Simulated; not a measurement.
**SiC with Ba replacing C: field gradients at two levels of theory**

Cell: a supercell of SiC (space group P6_3mc) built from a COD entry, with the ions relaxed around the defect (PBE).

```cif
data_BaSi24C23
_symmetry_space_group_name_H-M 'P3m1'
_symmetry_Int_Tables_number 156
_cell_length_a 6.1900
_cell_length_b 6.1900
_cell_length_c 15.1700
_cell_angle_alpha 90.000
_cell_angle_beta 90.000
_cell_angle_gamma 120.000
loop_
_atom_site_label
_atom_site_type_symbol
_atom_site_symmetry_multiplicity
_atom_site_Wyckoff_symbol
_atom_site_fract_x
_atom_site_fract_y
_atom_site_fract_z
Si1 Si 3 d 0.7912 0.5824 0.1027
Si3 Si 1 b 0.3333 0.6667 0.1213
Si5 Si 3 d 0.8318 0.6637 0.6272
Si7 Si 1 b 0.3333 0.6667 0.6287
Si9 Si 1 a 0.0000 0.0000 0.3615
Si10 Si 3 d 0.9985 0.4993 0.2950
Si13 Si 3 d 0.1659 0.8341 0.7883
Si16 Si 1 c 0.6667 0.3333 0.7906
Si17 Si 1 a 0.0000 0.0000 0.9510
Si18 Si 3 d 0.0044 0.5022 0.9477
Si21 Si 3 d 0.1683 0.8317 0.4662
Si24 Si 1 c 0.6667 0.3333 0.4616
C25 C 3 d 0.8319 0.6638 0.9850
C27 C 1 b 0.3333 0.6667 0.9953
C29 C 3 d 0.8301 0.6602 0.5046
C31 C 1 b 0.3333 0.6667 0.5076
Ba Ba 1 a 0.0000 0.0000 0.1940
C34 C 3 d 0.0092 0.5046 0.1684
C37 C 3 d 0.1658 0.8342 0.6662
C40 C 1 c 0.6667 0.3333 0.6689
C41 C 1 a 0.0000 0.0000 0.8286
C42 C 3 d 0.0033 0.5017 0.8266
C45 C 3 d 0.1730 0.8270 0.3404
C48 C 1 c 0.6667 0.3333 0.3358
```

One atom of each set is listed.

First run. Method: Kohn–Sham DFT, PBE, plane waves and PAW, scalar-relativistic, 420 eV cutoff, Γ-centred 4×4×2 k-points, Fermi–Dirac smearing 0.01 eV, cell charge -2.

```json
{"site": "Si1", "V_zz (10²¹ V/m²)": "3.18", "η": "0.85"}
{"site": "Si3", "V_zz (10²¹ V/m²)": "-0.36", "η": "0.00"}
{"site": "Si5", "V_zz (10²¹ V/m²)": "-0.54", "η": "0.68"}
{"site": "Si9", "V_zz (10²¹ V/m²)": "-6.76", "η": "0.00"}
{"site": "Si10", "V_zz (10²¹ V/m²)": "1.11", "η": "0.42"}
{"site": "Si17", "V_zz (10²¹ V/m²)": "-0.14", "η": "0.00"}
{"site": "Si18", "V_zz (10²¹ V/m²)": "-1.54", "η": "0.12"}
{"site": "C25", "V_zz (10²¹ V/m²)": "-0.39", "η": "0.95"}
{"site": "C29", "V_zz (10²¹ V/m²)": "0.31", "η": "0.56"}
{"site": "Ba", "V_zz (10²¹ V/m²)": "16.99", "η": "0.00"}
{"site": "C34", "V_zz (10²¹ V/m²)": "-0.92", "η": "0.51"}
{"site": "C41", "V_zz (10²¹ V/m²)": "-0.43", "η": "0.00"}
{"site": "C42", "V_zz (10²¹ V/m²)": "-0.46", "η": "0.22"}
{"site": "C45", "V_zz (10²¹ V/m²)": "0.97", "η": "0.13"}
```

Second run. The same atoms and settings, except that the functional is r2SCAN and the cutoff is 500 eV.

Task: What does the second run give?

Result: 

| site | V_zz | η | change of V_zz |
| --- | --- | --- | --- |
| Si1 | 3.33 | 0.94 | +0.15 |
| Si3 | -0.30 | 0.00 | +0.06 |
| Si5 | -0.58 | 0.65 | -0.04 |
| Si9 | -7.17 | 0.00 | -0.41 |
| Si10 | 1.11 | 0.31 | 0.00 |
| Si17 | -0.045 | 0.00 | +0.09 |
| Si18 | -1.49 | 0.11 | +0.05 |
| C25 | -0.39 | 0.73 | 0.00 |
| C29 | 0.32 | 0.73 | +0.01 |
| Ba | 19.85 | 0.00 | +2.86 |
| C34 | -0.89 | 0.61 | +0.03 |
| C41 | -0.47 | 0.00 | -0.04 |
| C42 | -0.50 | 0.21 | -0.04 |
| C45 | 0.99 | 0.18 | +0.02 |

The largest change of V_zz is on Ba, from 16.99 to 19.85. In per cent, |V_zz| changes by +5 to +6 on Si, +17 on Ba (all sites that start above 2). Where |V_zz| stays above 0.1, η moves most on C25, from 0.95 to 0.73. The table leaves out 10 of the 24 sites, with |V_zz| up to 1.30; their tensors move by 0.04 at most along any direction. The statements above cover all sites.

The run isn't spin-polarised, and a state with spin may lie lower. The defect repeats with the cell of 48 atoms, so it feels its images: sites between two images don't show the values beside a lone defect, and zeros or small values of η there can come from the images' arrangement. C and Si carry a gradient in the pure host already, so the values there aren't the defect's effect alone. The relaxation keeps the site symmetry 3m of the start, so the impurity can move only along its axis; a distortion that would localise the partly filled state isn't explored. A uniform background compensates the cell's charge. The defect cell has no gap above 0.1 eV on its mesh, so the values can hang on the smearing and the k-mesh. Without spin–orbit coupling (the program notes it for Ba) the gradients can shift by some per cent, and by up to a factor of two, as the program warns.
For the first run: The cell keeps the host's lattice, where the PBE pressure is 8 GPa (in a charged cell this depends on the convention for the mean potential).

Timing: of two timed runs behind this (inputs of 48 atoms), the shorter needed 3.8 min of wall time and the longer 9.9 min, on one thread of Arm Neoverse V1. Launch command: `dft run input.yaml --threads 1 --pin off --max-ram 3072MiB --backend cpu --events-out ev --progress --plain --runs-dir out`. The machines were shared, and the program was a development build.
